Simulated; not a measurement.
MgTe (F-43m) from a database of computed structures, relaxed with r2SCAN in a PAW code: it is cubic, F-43m (No. 216); a = 6.466 Å in the conventional setting, 33.80 Å³ an atom. Mg is surrounded by 4 Te at 2.80 Å; Te is surrounded by 4 Mg at 2.80 Å. The primitive cell holds 2 atoms in 67.59 Å³. (Simulation; no magnetic order is allowed.)

Computed values: PBE gives a gap of 2.42 eV and PBE0 (25 % exact exchange) 3.90 eV; one over PBE's mean ε∞ is 0.181. Without spin-orbit coupling PBE's valence top is a threefold level at Γ and the gap is 2.416 eV; with it the level splits into four states above two, Δ₀ = 0.842 eV apart. HSE06+SOC (4×4×4) gives a least gap of 2.99 eV, direct. In PBE's bands the lowest conduction level rises by 0.196 eV from Γ to the point 0.0972 1/Å along Γ–X; the direct gap at Γ is 2.42 eV. r2SCAN's ε∞ is 4.96.

**Question.** What is the density?

**Answer.** The cell holds 1 Mg, 1 Te: M = 1×24.305 + 1×127.600 = 151.90 u in V = 67.59 Å³. ρ = 1.66054 × M/V = 1.66054 × 151.90/67.59 = 3.732 g/cm³, for the static r2SCAN lattice.

**Question.** Taking the gap as linear in the share of unscreened exchange, estimate the gap of the hybrid whose share is 1/ε∞.

**Answer.** The slope is (3.90 − 2.42)/0.25 = 5.92 eV per unit share, so E_g ≈ 2.42 + 5.92 × 0.181 = 3.49 eV. The run with that share gives 3.48 eV (6×6×6 mesh), -0.01 eV from the straight line.

**Question.** If the centre of gravity stays and the conduction band doesn't move, what gap follows with spin-orbit coupling?

**Answer.** The fourfold level rises by Δ₀/3 = 0.281 eV and the twofold one falls by 2Δ₀/3, so E_g ≈ 2.416 − 0.281 = 2.135 eV. The PBE+SOC run gives 2.153 eV, +0.018 eV from the estimate.

**Question.** At what wavelength does absorption set in by HSE06+SOC, excitons left aside?

**Answer.** λ = 1239.84 eV nm/E: 415 nm for the least gap.

**Question.** Estimate the electron mass at Γ from the rise of PBE's conduction level.

**Answer.** A parabola gives m*/mₑ = (ħ²/2mₑ) k²/ΔE = 3.810 × 0.0972²/0.196 = 0.184. The band flattens away from Γ; with E(1 + E/E_g) = ħ²k²/2m* the mass at the edge is 0.184/(1 + 0.196/2.42) = 0.170 (1/E_g is only a rough value for the bending). It is PBE's mass, and a gap that is too small makes it too light.

**Question.** What refractive index and reflectivity at normal incidence follow, below the gap and above the phonons?

**Answer.** n = √4.96 = 2.227; R = ((n − 1)/(n + 1))² = (1.227/3.227)² = 14.5 % a face.

Only the levels marked +SOC include spin-orbit coupling.

The meshes of the hybrids are coarse, so their gaps aren't converged to the digits shown.

Run times: 10 timed runs behind this (inputs of 2 atoms) took 1.7 to 74 s of wall time each (median 15 s), on 2 threads of Arm Neoverse V2. Of these: PBE band structure, 3.2 s; PBE relaxation, 3.2 s; r2SCAN relaxation, 7.4 s; PBE0 single point, 50 s. Launch command: `dft run input.yaml --threads 2 --pin off --max-ram 2211MiB --backend cpu --events-out ev --progress --plain --runs-dir out`. This isn't a like-for-like benchmark. The hosts were shared, so the times are rough. The program was a development build.
